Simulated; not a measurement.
Ta2C: energy along a strain

Ta2C, P-3m1, a = 3.095 Å, c = 4.921 Å. The structure is a COD entry; whether it is the stable form wasn't checked. The program: PBEsol, PAW, 420 eV, Γ-centred 18×18×10 mesh on 3 atoms, Gaussian smearing 0.15 eV; no spin polarisation. Cell vectors (Å): 3.095 0.000 0.000; -1.548 2.681 0.000; 0.000 0.000 4.921. The cell is strained by x per cent times the pattern (1 0 0 0 0 0) in the order xx yy zz yz xz xy (engineering shears), with fractional coordinates held. y is the free energy over the start, V0 = 13.611 Å³/atom.

```
x (%) y (meV/atom)
-6.00             ?
-4.50         48.43
-3.00         20.71
-1.50          4.99
 0.00          0.00
 1.50          4.73
 3.00         18.23
 4.50         39.65
 5.25         53.11
 6.00         68.30
```

Q: Fit y = c2 x² + c3 x³ to the other rows, get the stiffness along the pattern, and predict the missing energy.

A: Least squares on the rows shown. y = 2.1756 x² − 0.046976 x³. The clamped-ion stiffness p·C·p = 2 × 21.76 eV × 160.2 / 13.611 Å³ = 512 GPa, which is C11 in these axes. At x = -6.00 the fit asked for gives 88.47 meV/atom. The run gave 89.67 meV/atom, so the fit is 1.20 meV/atom too low, 1.3 % of the span of the series, against an rms of 0.10 meV/atom on the fitted rows. The row lies outside the fitted range. With a term in x⁴ added, a fit to the same known rows predicts 89.08 meV/atom, which recovers part of the miss; the known rows don't hold the rest.

Spin–orbit coupling is left out, which can shift energies with elements as heavy as these.

At every matched pair of strains, compression costs more energy than extension, which is what the negative cubic coefficient expresses. Shortening the in-plane contacts drives the ions up the steep wall of overlap repulsion, while stretching weakens the bonding more gradually. The large stiffness fits a metallic carbide in which Ta 5d–C 2p covalency is reinforced by Ta–Ta d bonding, though the energies alone cannot separate the two contributions.

The shortfall at -6.00 % suggests that higher-order repulsive terms are beginning to matter. The quartic term recovers only about half of it, probably because the fitted rows reach less far into compression than into extension and so constrain that side poorly.

The 512 GPa is best read as an upper bound on the relaxed-ion C11 at this level of theory, since the Ta layers are free by symmetry to shift against the carbon plane and any such relaxation can only lower the strain energy. Positive curvature along this one pattern does not establish mechanical stability, which also depends on the other elastic constants.

Run times: 10 of the runs behind this (PBEsol single point; inputs of 3 atoms) took 1.7 to 26 s of wall time each (median 19 s), on 1 to 2 threads of AMD EPYC 9R45 (Zen 5) or Intel Xeon Platinum 8488C (Sapphire Rapids). Launch command of the longest: `dft run input.yaml --threads 1 --pin off --max-ram 2560MiB --backend cpu --events-out ev --progress --plain --runs-dir out`. The hosts were shared, and the program was a development build.
